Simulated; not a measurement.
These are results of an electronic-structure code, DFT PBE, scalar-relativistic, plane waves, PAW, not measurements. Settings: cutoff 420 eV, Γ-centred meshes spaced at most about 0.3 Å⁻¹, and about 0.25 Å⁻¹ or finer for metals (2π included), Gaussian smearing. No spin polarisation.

Temperature and zero-point effects are left out.

Two relaxed structures of Nb3B2:

1.

```
CELL_PARAMETERS angstrom
-2.11547 2.11547 4.13981
2.11547 -2.11547 4.13981
2.11547 2.11547 -4.13981
ATOMIC_POSITIONS crystal
Nb 0.00000 0.00000 0.00000
Nb 0.34652 0.34652 0.00000
Nb 0.65348 0.65348 0.00000
B 0.50000 0.00000 0.50000
B 0.00000 0.50000 0.50000
```

2.

```
CELL_PARAMETERS angstrom
6.21594 0.00000 0.00000
0.00000 6.21594 0.00000
0.00000 0.00000 3.29973
ATOMIC_POSITIONS crystal
Nb 0.00000 0.00000 0.00000
Nb 0.50000 0.50000 0.00000
Nb 0.82170 0.32170 0.50000
Nb 0.67830 0.82170 0.50000
Nb 0.32170 0.17830 0.50000
Nb 0.17830 0.67830 0.50000
B 0.60539 0.10539 0.00000
B 0.89461 0.60539 0.00000
B 0.10539 0.39461 0.00000
B 0.39461 0.89461 0.00000
```

Question: Which would you expect to be lower, and how large is the difference?

Answer: Cell 2 is lower, by 0.86 eV/atom. Cell 1 has space group I4/mmm (No. 139), 14.8 Å³/atom and no gap on its mesh; cell 2 has space group P4/mbm (No. 127), 12.7 Å³/atom and no gap. Counting B atoms around Nb (those within 1.25 times the shortest such distance or 1.15 times the sum of covalent radii; a slash parts the counts of unlike sites), cell 1 has Nb 4 and cell 2 has Nb 4/6. Cell 2 holds B–B pairs (shortest 1.85 Å); in cell 1 the shortest B–B distance is 2.99 Å. The denser one is the lower, and pressure would at first widen the difference. In cell 1, around Nb on a site of symmetry 4/mmm lie 4 B at 2.12 Å and 2 Nb at 2.87 Å; around Nb on a site of symmetry 4mm lie 4 B at 2.47 Å, 1 Nb at 2.54 Å and 1 Nb at 2.87 Å; B has 2 Nb at 2.12 Å and 4 Nb at 2.47 Å. In cell 2, Nb on a site of symmetry 4/m has 4 B at 2.54 Å and 8 Nb at 2.82 Å; around Nb on a site of symmetry m2m lie 6 B at 2.46–2.52 Å and 4 Nb at 2.82 Å; around B lie 1 B at 1.85 Å and 8 Nb at 2.46–2.54 Å. Origin: cell 1, invented; cell 2, reached from a Materials Project cell. Shaken at random and relaxed again, cell 1 falls into a cell with space group Cmce (No. 64), 0.51 eV/atom lower, so it is a saddle point or a shallow minimum. Checks on cell 2: no imaginary mode on a 1×1×2 q mesh.

Cells without such a test can be saddle points.
